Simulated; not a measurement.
LuAs, DFT, r2SCAN, all-electron LAPW, scalar-relativistic, run on 1 thread of Arm Neoverse V1 on a shared host.

The cell is the one relaxed in the Materials Project (mp-2017), not relaxed further here; entries there can be hypothetical. The listed cell was then made from it by scaling, straining or moving an atom.

Command: `dft run input.yaml --threads 1 --pin off --max-ram 2048MiB --backend cpu --events-out ev --progress --plain --runs-dir out`

```yaml
crystal:
  lattice:
    - [0.1135276299, 2.8949545619, 2.8949545619]
    - [2.8949545619, 0.1135276299, 2.8949545619]
    - [2.8949545619, 2.8949545619, 0.1135276299]
  atoms:
    - { symbol: Lu, position: [0.5, 0.5, 0.5] }
    - { symbol: As, position: [0.0, 0.0, 0.0] }
kpoints:
  mp_grid: { grid: [10, 10, 10] }
scf:
  occupations: { method: fermi_dirac, width: 0.08 }
hamiltonian:
  xc: r2scan
  pseudopotentials: { kind: all_electron, lapw: { basis_error: 0.0005 } }
output:
  forces: true
  stress: true
  eigenvalues: true
```

(1) How large is the problem that the program sets up?

(2) Estimate the wall time and the peak memory.

(3) And the same cell and mesh by PAW (frozen-core files), asked for forces, stress, eigenvalues, efg, on the same hardware?

(4) And the same cell and mesh by crystal-made all-electron datasets, asked for forces, stress, eigenvalues, efg, on the same hardware?

Answers

(1) 116 irreducible k-points, 441 plane waves at Γ, 39 bands.

(2) 59 s of wall time for 8 SCF iterations, with a peak of 0.73 GiB. Times on shared machines scatter by tens of per cent.

(3) 24 s, peak memory 0.57 GiB.

(4) 64 s, peak memory 0.99 GiB.
